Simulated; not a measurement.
## Convergence test, AgAu3

Level of theory: DFT PBE, scalar-relativistic, plane waves, PAW.

```cif
data_structure
_symmetry_space_group_name_H-M 'P 1'
_symmetry_Int_Tables_number 1
_cell_length_a 4.1216
_cell_length_b 4.1216
_cell_length_c 4.1216
_cell_angle_alpha 90.000
_cell_angle_beta 90.000
_cell_angle_gamma 90.000
_cell_volume 70.02
loop_
_atom_site_label
_atom_site_type_symbol
_atom_site_fract_x
_atom_site_fract_y
_atom_site_fract_z
_atom_site_occupancy
Ag1 Ag 0.50000 0.50000 0.50000 1
Au1 Au 0.50000 0.00000 0.00000 1
Au2 Au 0.00000 0.50000 0.00000 1
Au3 Au 0.00000 0.00000 0.50000 1
```

The plane-wave cutoff is 420 eV. The occupation rule is Gaussian smearing, 0.1 eV and the spin treatment is unpolarised.

The atoms stay fixed while the k-point mesh is varied. ΔE is the energy extrapolated to zero smearing, less that of the reference run (14×14×14). The cell isn't necessarily relaxed at this level. The meshes are Γ-centred. Spin–orbit coupling is left out. Pressure is positive in compression.

```
    mesh  ΔE (meV/atom) P (GPa) irreducible points
   1×1×1           2924    54.40                   1
   2×2×2            223     1.71                   4
   4×4×4           23.2     2.53                  10
   6×6×6           8.48     2.86                  20
   8×8×8           1.94     3.09                  35
10×10×10           1.42     2.98                  56
12×12×12           1.02     2.84                  84
14×14×14           0.00     2.86                 120
```

Run times: 8 timed runs behind this (PBE single point; inputs of 4 atoms) took 0.38 to 4 s of wall time each (median 1.1 s), on 2 threads (processor not recorded). The program was a development build.
